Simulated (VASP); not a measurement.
Sb2Ru:

```
Sb Ru
1.0
     5.95140    0.00000    0.00000
     0.00000    6.67430    0.00000
     0.00000    0.00000    3.17900
Sb Ru
4 2
Direct
  0.18120 0.35900 0.00000
  0.81880 0.64100 0.00000
  0.68120 0.14100 0.50000
  0.31880 0.85900 0.50000
  0.00000 0.00000 0.00000
  0.50000 0.50000 0.50000
```

* Program: VASP 6.6.1
* Task: relaxation of cell and atoms
* Functional: PBE
* Potentials or basis: VASP PAW PBE potentials, release 64 (Sb, Ru_pv)
* Cutoff: 600 eV
* k mesh: 6 × 6 × 12
* Occupations: methfessel-paxton, width 0.1 eV
* Spin: no spin polarisation

At the start: pressure 4.5 GPa; volume 21.05 Å³/atom.

Problem. Where does the relaxation end?

Solution. Over 8 steps the energy falls by 10.9 meV/atom and the volume is 21.81 Å³/atom (+3.6 %); space group Pnnm (No. 58, to 0.05 Å).

Step by step:
```
step  energy change (eV)  largest force (eV/Å)  pressure (GPa)  volume (Å³)
   1              0.0000                0.1701            4.54       126.27
   2              0.0603                0.2005           -5.44       137.49
   3             -0.0621                0.1302           -0.09       130.76
   4             -0.0621                0.1303           -0.01       130.67
   5             -0.0648                0.0636            0.05       130.73
   6             -0.0653                0.0273            0.06       130.77
   7             -0.0654                0.0061           -0.08       130.94
   8             -0.0655                0.0070           -0.05       130.88
```

Final structure:
```
Sb Ru
1.0
     6.01862    0.00000    0.00000
     0.00000    6.74343    0.00000
     0.00000    0.00000    3.22473
Sb Ru
4 2
Direct
  0.18253 0.35751 0.00000
  0.81747 0.64249 0.00000
  0.68253 0.14249 0.50000
  0.31747 0.85751 0.50000
  0.00000 0.00000 0.00000
  0.50000 0.50000 0.50000
```

Run time: the PBE cell relaxation behind this (6 atoms in its input) needed 12 min of wall time on 2 MPI ranks of Intel Xeon Platinum 8259CL (Skylake/Cascade Lake). Command: `mpirun -np 2 vasp_std > vasp.out`. The host was shared with other jobs, which can slow a run.
